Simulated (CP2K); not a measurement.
# NbIr (P4/mmm) in CP2K: equation of state, part 2 of 2

CP2K 2026.2. Earlier steps stand in the parts before.

## Step 4: Single point, PBE, 16.00 Å³/atom (volume scaled by 1.02)

nbir_eos.inp reads:

```
&GLOBAL
  PROJECT nbir_eos
  RUN_TYPE ENERGY_FORCE
  PRINT_LEVEL LOW
&END GLOBAL
&FORCE_EVAL
  METHOD QS
  STRESS_TENSOR ANALYTICAL
  &DFT
    BASIS_SET_FILE_NAME BASIS_MOLOPT_UZH
    POTENTIAL_FILE_NAME POTENTIAL_UZH
    WFN_RESTART_FILE_NAME previous-RESTART.kp
    &MGRID
      CUTOFF 450
      REL_CUTOFF 60
      NGRIDS 4
    &END MGRID
    &QS
      METHOD GPW
      EPS_DEFAULT 1.0E-10
    &END QS
    &KPOINTS
      SCHEME MONKHORST-PACK 9 9 7
      GAMMA_CENTERED T
      SYMMETRY T
      SYMMETRY_BACKEND SPGLIB
    &END KPOINTS
    &SCF
      SCF_GUESS RESTART
      EPS_SCF 1.0E-6
      MAX_SCF 100
      ADDED_MOS 16
      CHOLESKY OFF
      EPS_EIGVAL 1.0E-7
      &DIAGONALIZATION ON
        ALGORITHM STANDARD
      &END DIAGONALIZATION
      &MIXING ON
        METHOD BROYDEN_MIXING
        ALPHA 0.4
        BETA 1.5
        NBUFFER 8
      &END MIXING
      &SMEAR ON
        METHOD FERMI_DIRAC
        ELECTRONIC_TEMPERATURE [K] 580.226
      &END SMEAR
    &END SCF
    &XC
      &XC_FUNCTIONAL
        &GGA_X_PBE
        &END GGA_X_PBE
        &GGA_C_PBE
        &END GGA_C_PBE
      &END XC_FUNCTIONAL
    &END XC
    &PRINT
      &KPOINTS ON
      &END KPOINTS
      &MULLIKEN ON
        &EACH
          QS_SCF 0
          GEO_OPT 0
          CELL_OPT 0
          MD 0
        &END EACH
        ADD_LAST NUMERIC
      &END MULLIKEN
      &MO ON
        ENERGIES T
        OCCUPATION_NUMBERS T
        &EACH
          QS_SCF 0
          GEO_OPT 0
          CELL_OPT 0
          MD 0
        &END EACH
        ADD_LAST NUMERIC
      &END MO
    &END PRINT
  &END DFT
  &SUBSYS
    &CELL
      A 2.8692244582 0.0000000000 0.0000000000
      B 0.0000000000 2.8692244582 0.0000000000
      C 0.0000000000 0.0000000000 3.8865702816
      PERIODIC XYZ
    &END CELL
    &COORD
      SCALED
      Ir  0.0000000000 0.0000000000 0.0000000000
      Nb  0.5000000000 0.5000000000 0.5000000000
    &END COORD
    &KIND Ir
      BASIS_SET TZVP-MOLOPT-PBE-GTH-q17
      POTENTIAL GTH-PBE-q17
    &END KIND
    &KIND Nb
      BASIS_SET TZVP-MOLOPT-PBE-GTH-q13
      POTENTIAL GTH-PBE-q13
    &END KIND
    &PRINT
      &ATOMIC_COORDINATES ON
      &END ATOMIC_COORDINATES
      &CELL ON
      &END CELL
      &SYMMETRY ON
      &END SYMMETRY
    &END PRINT
  &END SUBSYS
  &PRINT
    &FORCES ON
    &END FORCES
    &STRESS_TENSOR ON
    &END STRESS_TENSOR
  &END PRINT
&END FORCE_EVAL
```

Launch:

```sh
$ OMP_NUM_THREADS=1 cp2k.psmp -i nbir_eos.inp -o nbir_eos.out
```

Results (log left out):

```
Free energy            : -4403.7361 eV
Pressure               : 1.7 GPa
Band gap on the k mesh : none (metal or under the smearing width)
Mulliken charges       : Ir -0.37; Nb +0.37 e
```

Caveat: Mulliken charges move with the basis; the basis of atomic orbitals isn't converged, which shifts pressures, moduli and gaps.

## Step 5: Single point, PBE, 15.06 Å³/atom (volume scaled by 0.96)

nbir_eos.inp, as its differences from that of step 4:

```diff
@@ -83,5 +83,5 @@
     &CELL
-      A 2.8692244582 0.0000000000 0.0000000000
-      B 0.0000000000 2.8692244582 0.0000000000
-      C 0.0000000000 0.0000000000 3.8865702816
+      A 2.8118245041 0.0000000000 0.0000000000
+      B 0.0000000000 2.8118245041 0.0000000000
+      C 0.0000000000 0.0000000000 3.8088179276
       PERIODIC XYZ
```

Launch:

```sh
$ OMP_NUM_THREADS=1 cp2k.psmp -i nbir_eos.inp -o nbir_eos.out
```

It converged, with:

```yaml
Free_energy: -4403.6137 eV
Pressure: 20.1 GPa
Band_gap_on_the_k_mesh: none (metal or under the smearing width)
Mulliken_charges: Ir -0.36; Nb +0.36 e
```

Caveat: Mulliken charges move with the basis; the basis of atomic orbitals isn't converged, which shifts pressures, moduli and gaps.

## Step 6: Single point, PBE, 16.31 Å³/atom (volume scaled by 1.04)

nbir_eos.inp, as its differences from that of step 5:

```diff
@@ -83,5 +83,5 @@
     &CELL
-      A 2.8118245041 0.0000000000 0.0000000000
-      B 0.0000000000 2.8118245041 0.0000000000
-      C 0.0000000000 0.0000000000 3.8088179276
+      A 2.8878563079 0.0000000000 0.0000000000
+      B 0.0000000000 2.8878563079 0.0000000000
+      C 0.0000000000 0.0000000000 3.9118084581
       PERIODIC XYZ
```

Potentials or basis: POTENTIAL_UZH Ir GTH-PBE-q17, Nb GTH-PBE-q13; TZVP-MOLOPT-PBE-GTH basis.

Launch:

```sh
$ OMP_NUM_THREADS=1 cp2k.psmp -i nbir_eos.inp -o nbir_eos.out
```

The run converged. Its results:

| Item | Value |
| --- | --- |
| Free energy | -4403.7330 eV |
| Pressure | -3.2 GPa |
| Band gap on the k mesh | none (metal or under the smearing width) |
| Mulliken charges | Ir -0.37; Nb +0.37 e |

Caveat: Mulliken charges move with the basis; the basis of atomic orbitals isn't converged, which shifts pressures, moduli and gaps.

## Step 7: Single point, PBE, 14.74 Å³/atom (volume scaled by 0.94)

nbir_eos.inp, as its differences from that of step 6:

```diff
@@ -83,5 +83,5 @@
     &CELL
-      A 2.8878563079 0.0000000000 0.0000000000
-      B 0.0000000000 2.8878563079 0.0000000000
-      C 0.0000000000 0.0000000000 3.9118084581
+      A 2.7921607523 0.0000000000 0.0000000000
+      B 0.0000000000 2.7921607523 0.0000000000
+      C 0.0000000000 0.0000000000 3.7821819658
       PERIODIC XYZ
```

Potentials or basis: POTENTIAL_UZH Ir GTH-PBE-q17, Nb GTH-PBE-q13; TZVP-MOLOPT-PBE-GTH basis.

Launch:

```sh
$ OMP_NUM_THREADS=1 cp2k.psmp -i nbir_eos.inp -o nbir_eos.out
```

nbir_eos.out:

```text

 CP2K| version string:                                       CP2K version 2026.2
 CP2K| Input file name                                              nbir_eos.inp

 GLOBAL| Force Environment number                                              1
 GLOBAL| Basis set file name                                    BASIS_MOLOPT_UZH
 GLOBAL| Potential file name                                       POTENTIAL_UZH
 GLOBAL| MM Potential file name                                     MM_POTENTIAL
 GLOBAL| Coordinate file name                                      __STD_INPUT__
 GLOBAL| Method name                                                        CP2K
 GLOBAL| Project name                                                   nbir_eos
 GLOBAL| Run type                                                   ENERGY_FORCE
 GLOBAL| FFT library                                                       FFTW3
[... 8 lines left out ...]
 GLOBAL| CPU model name                                                  UNKNOWN

 CELL| Volume [angstrom^3]:                                            29.486502
 CELL| Vector a [angstrom]:       2.792     0.000     0.000   |a| =     2.792161
 CELL| Vector b [angstrom]:       0.000     2.792     0.000   |b| =     2.792161
 CELL| Vector c [angstrom]:       0.000     0.000     3.782   |c| =     3.782182
 CELL| Angle (b,c), alpha [degree]:                                    90.000000
 CELL| Angle (a,c), beta  [degree]:                                    90.000000
 CELL| Angle (a,b), gamma [degree]:                                    90.000000
 CELL| Numerically orthorhombic:                                             YES
 CELL| Periodicity                                                           XYZ

 CELL_REF| Volume [angstrom^3]:                                        29.486502
 CELL_REF| Vector a [angstrom     2.792     0.000     0.000   |a| =     2.792161
[... 173 lines left out ...]
 MO|      6              -0.498462             -13.563840               2.000000
[... 504 lines left out ...]
 MO|     30               1.708055              46.478528               0.000000
 MO|     31               1.763678              47.992126               0.000000
 MO| Sum:                                                              31.996858
 MO| E(Fermi):            0.649865 a.u.         17.683734 eV

 [... the levels of further k-points ...]

 !-----------------------------------------------------------------------------!
                     Mulliken Population Analysis

 #  Atom  Element  Kind  Atomic population                           Net charge
       1     Ir       1         17.358628                             -0.358628
       2     Nb       2         12.641372                              0.358628
 # Total charge                             30.000000                  0.000000

 !-----------------------------------------------------------------------------!

 ENERGY| Total FORCE_EVAL ( QS ) energy [hartree]           -161.826407393182308

 FORCES| Atomic forces [hartree/bohr]
 FORCES|   Atom     x               y               z               |f|
 FORCES|      1  1.31541159E-10  1.31287300E-10  5.66742579E-11   1.94297203E-10
 FORCES|      2  7.75444210E-10  7.75672931E-10 -7.39429910E-10   1.32277693E-09
 FORCES| Sum     9.06985368E-10  9.06960231E-10 -6.82755652E-10
 FORCES| Total atomic force                                       1.45305010E-09

 STRESS| Analytical stress tensor [bar]
 STRESS|                        x                   y                   z
 STRESS|      x        2.58158997977E+05   6.86695622972E-04  -3.84317248184E-04
 STRESS|      y        6.86695622972E-04   2.58158997977E+05  -3.86955676337E-04
 STRESS|      z       -3.84317248184E-04  -3.86955676337E-04   3.12886978475E+05
 STRESS| 1/3 Trace                                             2.76401658143E+05
 STRESS| Determinant                                           2.08526869178E+16

 STRESS| Eigenvectors and eigenvalues of the analytical stress tensor [bar]
 STRESS|                        1                   2                   3
 STRESS| Eigenvalues   2.58158997291E+05   2.58158998664E+05   3.12886978475E+05
 STRESS|      x          -0.707095962329      0.707117599878     -0.000000007022
 STRESS|      y           0.707117599878      0.707095962329     -0.000000007071
 STRESS|      z           0.000000000034      0.000000009965      1.000000000000
```

Results:

```
Free energy            : -4403.5205 eV
Pressure               : 27.6 GPa
Band gap on the k mesh : none (metal or under the smearing width)
Mulliken charges       : Ir -0.36; Nb +0.36 e
```

Caveat: Mulliken charges move with the basis; the basis of atomic orbitals isn't converged, which shifts pressures, moduli and gaps.

## Step 8: Single point, PBE, 16.63 Å³/atom (volume scaled by 1.06)

nbir_eos.inp, as its differences from that of step 7:

```diff
@@ -83,5 +83,5 @@
     &CELL
-      A 2.7921607523 0.0000000000 0.0000000000
-      B 0.0000000000 2.7921607523 0.0000000000
-      C 0.0000000000 0.0000000000 3.7821819658
+      A 2.9062507931 0.0000000000 0.0000000000
+      B 0.0000000000 2.9062507931 0.0000000000
+      C 0.0000000000 0.0000000000 3.9367251074
       PERIODIC XYZ
```

Launch:

```sh
$ OMP_NUM_THREADS=1 cp2k.psmp -i nbir_eos.inp -o nbir_eos.out
```

The run converged. Its results:

```
Free energy            : -4403.7116 eV
Pressure               : -7.7 GPa
Band gap on the k mesh : none (metal or under the smearing width)
Mulliken charges       : Ir -0.38; Nb +0.38 e
```

Caveat: Mulliken charges move with the basis; the basis of atomic orbitals isn't converged, which shifts pressures, moduli and gaps.

## Step 9: Equation of state, PBE

Potentials or basis: POTENTIAL_UZH Ir GTH-PBE-q17, Nb GTH-PBE-q13; TZVP-MOLOPT-PBE-GTH basis.

This step only gathers the single runs of the series.

What came out:

| Quantity | Value |
| --- | --- |
| Equilibrium volume | 16.10 Å³/atom |
| Bulk modulus at fixed shape and positions | 258 GPa |
| Pressure derivative of the bulk modulus | 4.4 |

Energy against volume, from the lowest point:
```tsv
volume (Å³/atom)	energy (meV/atom)
14.743	107.81
15.057	61.22
15.371	28.62
15.684	8.64
15.998	0.00
16.312	1.55
16.625	12.26
```

Caveat: the cell was scaled at fixed shape and fractional positions, which overstates the stiffness of a crystal with free parameters, most of all of layers and chains; the basis of atomic orbitals isn't converged, which shifts pressures, moduli and gaps. The run has no spin-orbit coupling, so splittings on Ir are missing.
